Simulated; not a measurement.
## ZrOs: strain energy, fitted

ZrOs, Pm-3m, a = 3.247 Å. The structure is a COD entry; whether it is the stable form wasn't checked. The program: PBEsol, PAW, 420 eV, Γ-centred 16×16×16 mesh on 2 atoms, Gaussian smearing 0.10 eV; no spin polarisation. Series: strain along c alone, the other axes held, atoms fixed by symmetry; x is the strain in per cent. y is the free energy over the unstrained cell, V0 = 17.121 Å³/atom.

```
x (%) y (meV/atom)
 -3.0         19.54
 -2.0          8.43
 -1.0          2.02
  0.0          0.00
  1.0             ?
  2.0          8.14
  3.0         17.94
```

Q: Fit y = c2 x² + c3 x³ to the other rows, turn c2 into a modulus, and predict the missing energy.

A: Least squares on the rows shown. y = 2.0800 x² − 0.028645 x³. In eV per unit strain² c2 is 20.80; this is C33 with relaxed ions (E = ½ C33 V0 ε²): 2 × 20.80 × 160.2 / (17.121) = 389 GPa. The unstrained cell keeps some stress along the strain, worth a slope of 0.08 meV/atom per %, which the form leaves out. At x = 1.0 the fit asked for gives 2.05 meV/atom. The run gave 2.10 meV/atom, so the fit is 0.05 meV/atom too low, within the rms miss on the fitted rows (0.07 meV/atom).

Spin–orbit coupling is left out, which can shift energies with elements as heavy as these.

Run times: 7 of the runs behind this (PBEsol single point; inputs of 2 atoms) took 4.2 to 16 s of wall time each (median 12 s), on one thread of Arm Neoverse V1 or Arm Neoverse V2. Launch command: `dft run input.yaml --threads 1 --pin off --max-ram 2560MiB --backend cpu --events-out ev --progress --plain --runs-dir out`. The hosts were shared, and the program was a development build.
